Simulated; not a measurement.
# NbRh (P4/mmm): a series of runs

One crystal, NbRh, is run at these levels: PBEsol; tasks: band structure, phonons, elastic constants.

All numbers are computed with an electronic-structure code; they aren't measurements. Logs are shortened: lines on timing, memory, paths and dates and some standing lists are left out, and cuts for length are marked.

## (1) The crystal as given

The structure is tetragonal, space group P4/mmm (No. 123). The conventional cell has a = 2.842 Å, b = 2.842 Å, c = 3.809 Å, α = 90.00°, β = 90.00°, γ = 90.00°. Rh (site symmetry 4/mmm) is surrounded by 8 Nb at 2.77 Å and 4 Rh at 2.84 Å. Around Nb (site symmetry 4/mmm) lie 8 Rh at 2.77 Å and 4 Nb at 2.84 Å.

## (2) Band structure, PBEsol, spin-orbit coupling, no magnetisation

input.yaml reads:

```yaml
crystal:
  lattice:
    - [2.842, 0.0, 0.0]
    - [0.0, 2.842, 0.0]
    - [0.0, 0.0, 3.809]
  atoms:
    - { symbol: Rh, position: [0.5, 0.5, 0.5] }
    - { symbol: Nb, position: [0.0, 0.0, 0.0] }
hamiltonian:
  xc: pbesol
  pseudopotentials: { kind: paw_fr }
magnetization:
  noncollinear: true
  spin_orbit: true
kpoints:
  mp_grid: { grid: [9, 9, 7] }
  band_path:
    path:
      - [[0.0, 0.0, 0.0], [0.0, 0.5, 0.0], [0.5, 0.5, 0.0], [0.0, 0.0, 0.0], [0.0, 0.0, 0.5], [0.0, 0.5, 0.5], [0.5, 0.5, 0.5], [0.0, 0.0, 0.5]]
      - [[0.0, 0.5, 0.0], [0.0, 0.5, 0.5]]
      - [[0.5, 0.5, 0.0], [0.5, 0.5, 0.5]]
    npoints: 14
scf:
  occupations: { method: fermi_dirac, width: 0.05 }
  n_extra_bands: 6
output:
  forces: true
  stress: true
  eigenvalues: true
  fatbands: false
  write_density: true
  write_potential: true
  elf: true
  volumetric_format: npy
```

Potentials or basis: built-in PAW.

Launch:

```console
$ dft run input.yaml --threads 2 --pin off --max-ram 5632MiB --backend cpu --events-out ev --progress --plain --runs-dir out
```

Log:

```text
Warning: RAYON_NUM_THREADS=2 ignored (pool sized by the plan → 2); use --threads N
scf.n_extra_bands = 6 over 30 filled bands (N_el = 30.0): the run solves 36 bands
Engine: dft, x86_64-unknown-linux-gnu
Pseudopotentials: kind: paw_fr
Pseudopotential: Rh, paw_fr, valence charge 17, recommended cutoff 420 eV (normal), Rh.paw#standard-fr
Pseudopotential: Nb, paw_fr, valence charge 13, recommended cutoff 420 eV (normal), Nb.paw#standard-fr
Functional definition: PBEsol
  exchange = pbesol_x
  correlation = pbesol_c
non-collinear run that drives no moment, with spin-orbit: no starting moment large enough to seed its density (crystal.atoms[].spin), no starting occupations that ask for one, no magnetisation constraint and no magnetic field, so the semilocal B_xc is pinned to zero
Crystal: 2 atoms, lattice volume = 30.765 Å³
Basis set: ecut = 420 eV, 617 PW (Γ), exchange–correlation on 40×40×54 points (8 copies of the dense FFT grid, shifted against one another)
Bands: 36, of which v1, the nominal top of the filled ones, is band 30 counted from 1 (29 counted from 0)
Symmetry: 16 space group operations + 16 with time reversal
Magnetic group: BNS 123.340 (UNI 1000), of the structure as read, at distance tolerance 3.1e-5 Å
k-points: 60 of 567
Projection manifold: j_resolved (fully-relativistic pseudo-atomic orbitals)
Non-local potential: Rh, projectors of the file, l = 0: 3, l = 1: 4, l = 2: 4, l = 3: 2
Non-local potential: Nb, projectors of the file, l = 0: 3, l = 1: 4, l = 2: 4, l = 3: 2
PAW form: soft (Blöchl's): semilocal exchange-correlation on the pseudo side does not see the compensation charge
PAW frozen core: Rh, regenerated for the run's functional, and the local potential with it (the file was generated under x = pbe(κ = 0.804, μ = 0.2195149727645171), c = pbe(β = 0.06672455060314922))
PAW frozen core: Nb, regenerated for the run's functional, and the local potential with it (the file was generated under x = pbe(κ = 0.804, μ = 0.2195149727645171), c = pbe(β = 0.06672455060314922))
PAW one-centre angular grid: Rh, 590 points (default); XC on 64 Gauss nodes
PAW one-centre angular grid: Nb, 590 points (default); XC on 64 Gauss nodes
Initial density: superposition of atomic densities (chi_scale 0.1, normalization cell, long waves kept (reshape's long-wave potential 0.00 eV rms))
Initial wavefunctions: pseudopotential atomic-orbital guess
Functional: x = pbesol(κ = 0.804, μ = 0.12345679012345678), c = pbesol(β = 0.046)
SCF iter   1: F=—  HF=-10841.046773 eV  |F-HF|=—  |Δ(HF+E_count)|=         —  Δρ=2.30e-1  dr2=2.49e1  dr2_m=0.00e0 (ungated)  ethr=3.10e-3  |M|=0.00e0 ∫|m|=0.00e0 μB  |m|>n=0.0e0 m-floor=0.0e0 τ_xc=0.0e0  β_m=0.30  ⟨swp⟩=6.2  Hψ=4812  notcnv=0
preconditioner: auto → none  [metal: Δε(μ)=0.029 eV  Ē_g=4.661 eV  σ=0.050 eV  W_gap=0.14  n_scr=6 (ndim 8)  ℏωp=25.0 eV  f_vac=0.000  D(μ)=1.74/eV (n_scr^D=18)  sad-step TF]
SCF iter   2: F=—  HF=-10838.138077 eV  |F-HF|=—  |Δ(HF+E_count)|=    2.91e0  Δρ=6.62e-2  dr2=1.19e0  dr2_m=0.00e0 (ungated)  ethr=3.10e-3  |M|=0.00e0 ∫|m|=0.00e0 μB  |m|>n=0.0e0 m-floor=0.0e0 τ_xc=0.0e0  β_m=0.32  ⟨swp⟩=2.6  Hψ=2317  notcnv=0  defer=34
SCF iter   3: F=—  HF=-10837.839278 eV  |F-HF|=—  |Δ(HF+E_count)|=   2.99e-1  Δρ=3.42e-2  dr2=2.78e-1  dr2_m=0.00e0 (ungated)  ethr=3.10e-3  |M|=0.00e0 ∫|m|=0.00e0 μB  |m|>n=0.0e0 m-floor=0.0e0 τ_xc=0.0e0  β_m=0.40  ⟨swp⟩=2.1  Hψ=1794  notcnv=0  defer=28
SCF iter   4: F=—  HF=-10837.809243 eV  |F-HF|=—  |Δ(HF+E_count)|=   3.00e-2  Δρ=1.61e-2  dr2=6.13e-2  dr2_m=0.00e0 (ungated)  ethr=9.28e-4  |M|=0.00e0 ∫|m|=0.00e0 μB  |m|>n=0.0e0 m-floor=0.0e0 τ_xc=0.0e0  β_m=0.52  ⟨swp⟩=2.1  Hψ=1646  notcnv=0  defer=28
SCF iter   5: F=—  HF=-10837.814720 eV  |F-HF|=—  |Δ(HF+E_count)|=   5.48e-3  Δρ=4.99e-3  dr2=7.92e-3  dr2_m=0.00e0 (ungated)  ethr=2.04e-4  |M|=0.00e0 ∫|m|=0.00e0 μB  |m|>n=0.0e0 m-floor=0.0e0 τ_xc=0.0e0  β_m=0.55  ⟨swp⟩=2.1  Hψ=1390  notcnv=0  defer=18
SCF iter   6: F=—  HF=-10837.814616 eV  |F-HF|=—  |Δ(HF+E_count)|=   1.04e-4  Δρ=1.44e-3  dr2=2.76e-4  dr2_m=0.00e0 (ungated)  ethr=2.64e-5  |M|=0.00e0 ∫|m|=0.00e0 μB  |m|>n=0.0e0 m-floor=0.0e0 τ_xc=0.0e0  β_m=0.78  ⟨swp⟩=1.8  Hψ=1172  notcnv=0  defer=18
SCF iter   7: F=—  HF=-10837.814593 eV  |F-HF|=—  |Δ(HF+E_count)|=   2.27e-5  Δρ=9.04e-5  dr2=2.05e-6  dr2_m=0.00e0 (ungated)  ethr=9.21e-7  |M|=0.00e0 ∫|m|=0.00e0 μB  |m|>n=0.0e0 m-floor=0.0e0 τ_xc=0.0e0  β_m=0.74  ⟨swp⟩=1.7  Hψ=1163  notcnv=0  defer=18
SCF iter   8: F=—  HF=-10837.814594 eV  |F-HF|=—  |Δ(HF+E_count)|=   8.46e-7  Δρ=1.17e-5  dr2=2.66e-8  dr2_m=0.00e0 (ungated)  ethr=3.33e-10  |M|=0.00e0 ∫|m|=0.00e0 μB  |m|>n=0.0e0 m-floor=0.0e0 τ_xc=0.0e0  β_m=0.72  ⟨swp⟩=7.2  Hψ=7535  notcnv=0
SCF iter   9: F=-10837.814594 eV  HF=-10837.814594 eV  |F-HF|=3.42e-9  |Δ(HF+E_count)|=   7.55e-9  Δρ=5.17e-6  dr2=4.45e-9  dr2_m=0.00e0 (ungated)  ethr=8.87e-11  |M|=0.00e0 ∫|m|=0.00e0 μB  |m|>n=0.0e0 m-floor=0.0e0 τ_xc=0.0e0  ⟨swp⟩=5.0  Hψ=6151  notcnv=0
the search or the solves at the SCF's close seem to have found levels that the self-consistency loop had missed (the run counts 2). By its estimate they hold under 1e-12 electrons; where the run keeps them, the occupations were computed again with them
SCF 1 converged in 9 iterations: F = -10837.814594 eV  dr2 = 4.45e-9
NSCF: frozen V_eff on 129 k-points
SCF converged after 9 iterations
Magnetization: |M| = 0.0000 μB,  M = (+0.0000, +0.0000, +0.0000) μB
Absolute magnetization: 0.0000 μB (∫|m|)
  site 0: m = (+0.0000, +0.0000, +0.0000) μB, |m| = 0.0000 μB  (R = 1.14 Å)
  site 1: m = (+0.0000, +0.0000, +0.0000) μB, |m| = 0.0000 μB  (R = 1.14 Å)
Free energy (F): -10837.814594 eV
Harris-Foulkes:  -10837.814594 eV  (|F-HF|=3.42e-9)
Internal energy: -10837.802024 eV  (E = F + TS)
E sigma→0 (E₀):  -10837.808309 eV
Entropy (-TS):   -0.012570 eV (-6.285 meV/atom)
Fermi energy:    20.516030 eV
--- Per-component energies (eV) ---
  E_band       = -152.759810
  E_kinetic    = 969.871225
  E_local      = -2368.593492  (includes V_loc(G=0)·N_el)
  E_nonlocal   = 475.909788
  E_hartree    = 821.093535
  E_xc         = -396.165984
  E_vxc        = -491.893850  (∫ρ·V_xc dr)
  E_paw        = -6543.579628  (= ΣΔE_a)
  E_vpaw       = -380.242144  (= ΣTr[D̂ρ^β])
  E_aug_tail   = 0.000820  (compensation charges beyond the density's cutoff)
  E_ewald      = -3796.805736
  E_core_change = 0.467450  (= ΣΔE_core)
  E_smearing   = -0.012570  (= −TS)
  E_closure    = 0.000000  (closes the sum)
  Σ components = -10837.814594   (vs F -10837.814594, Δ=0.00e0)
--- Forces (eV/Å), atoms counted from 1 ---
  atom   1  Rh     0.00000000     0.00000000     0.00000000
  atom   2  Nb    -0.00000000     0.00000000     0.00000000
  max |Σ_I F_I| component: 3.47e-29 eV/Å
--- Stress (GPa, compression-positive) ---
       -2.115607       0.000000       0.000000
        0.000000      -2.115607       0.000000
        0.000000       0.000000       1.310745
  P = ⅓ Tr σ = -0.9735 GPa (-9.735 kbar)
--- Band table (eV; the first three rows and the last of 60) ---
  k-point 0: bands = ["-57.8593", "-57.8593", "-34.1932", "-34.1932", "-28.4419", "-28.4419", "-24.5683", "-24.5683", "-24.4313", "-24.4313", "-11.4583", "-11.4583", "-9.4310", "-9.4310", "-9.0893", "-9.0893", "13.3955", "13.3955", "14.9964", "14.9964", "15.4794", "15.4794", "18.1784", "18.1784", "18.3142", "18.3142", "19.5597", "19.5597", "19.8803", "19.8803", "21.7457", "21.7457", "24.6519", "24.6519", "24.7532", "24.7532"]
  k-point 1: bands = ["-57.8593", "-57.8593", "-34.1941", "-34.1941", "-28.4409", "-28.4409", "-24.5665", "-24.5665", "-24.4310", "-24.4310", "-11.4663", "-11.4663", "-9.4441", "-9.4441", "-9.0909", "-9.0909", "13.6958", "13.6958", "15.1736", "15.1736", "15.5990", "15.5990", "18.2833", "18.2833", "18.4236", "18.4236", "19.3388", "19.3388", "19.8906", "19.8906", "21.4179", "21.4179", "24.1030", "24.1030", "24.3045", "24.3045"]
  k-point 2: bands = ["-57.8591", "-57.8591", "-34.1963", "-34.1963", "-28.4386", "-28.4386", "-24.5627", "-24.5627", "-24.4303", "-24.4303", "-11.4844", "-11.4844", "-9.4729", "-9.4729", "-9.0946", "-9.0946", "14.5155", "14.5155", "15.6249", "15.6249", "15.9271", "15.9271", "18.5542", "18.5542", "18.6655", "18.6655", "18.8095", "18.8095", "19.9517", "19.9517", "20.4621", "20.4621", "22.8507", "22.8507", "23.2670", "23.2670"]
  k-point 59: bands = ["-57.8227", "-57.8227", "-33.9698", "-33.9698", "-28.5367", "-28.5367", "-24.6462", "-24.6462", "-24.6092", "-24.6092", "-11.9072", "-11.9072", "-9.9818", "-9.9818", "-9.6432", "-9.6432", "16.3825", "16.3825", "16.7851", "16.7851", "17.1248", "17.1248", "17.2525", "17.2525", "18.6535", "18.6535", "18.7948", "18.7948", "19.5268", "19.5268", "21.1194", "21.1194", "23.3307", "23.3307", "26.0070", "26.0070"]
```

It took 11 s on 2 threads of Intel Xeon Platinum 8375C at 2.90GHz (Ice Lake), shared host; peak memory 0.56 GiB.

Results:

| Item | Value |
| --- | --- |
| Free energy | -10837.8146 eV |
| Pressure | -1.0 GPa |
| Band gap on the k mesh | none (metal or under the smearing width) |

Stress tensor (GPa, compression positive):
```
-2.12  0.00  0.00
 0.00 -2.12  0.00
 0.00  0.00  1.31
```

Levels at the corners of the path, in eV from the Fermi level:
```csv
point,band 27,band 28,band 29,band 30,band 31,band 32,band 33,band 34
Γ,-0.96,-0.96,-0.64,-0.64,1.23,1.23,4.14,4.14
X,-1.59,-1.59,-1.45,-1.45,-1.27,-1.27,1.26,1.26
M,1.41,1.41,3.30,3.30,3.38,3.38,3.73,3.73
Γ,-0.96,-0.96,-0.64,-0.64,1.23,1.23,4.14,4.14
Z,-1.44,-1.44,-1.34,-1.34,-0.49,-0.49,1.29,1.29
R,-0.39,-0.39,1.03,1.03,1.05,1.05,1.61,1.61
A,-1.88,-1.88,-1.28,-1.28,0.56,0.56,2.77,2.77
Z,-1.44,-1.44,-1.34,-1.34,-0.49,-0.49,1.29,1.29
X,-1.59,-1.59,-1.45,-1.45,-1.27,-1.27,1.26,1.26
R,-0.39,-0.39,1.03,1.03,1.05,1.05,1.61,1.61
M,1.41,1.41,3.30,3.30,3.38,3.38,3.73,3.73
A,-1.88,-1.88,-1.28,-1.28,0.56,0.56,2.77,2.77
```

Caveat: the PAW data sets come from PBE, with cores solved anew for the run's functional, which leaves a small shift of forces and pressure.

(Continued in part 2 of 2.)
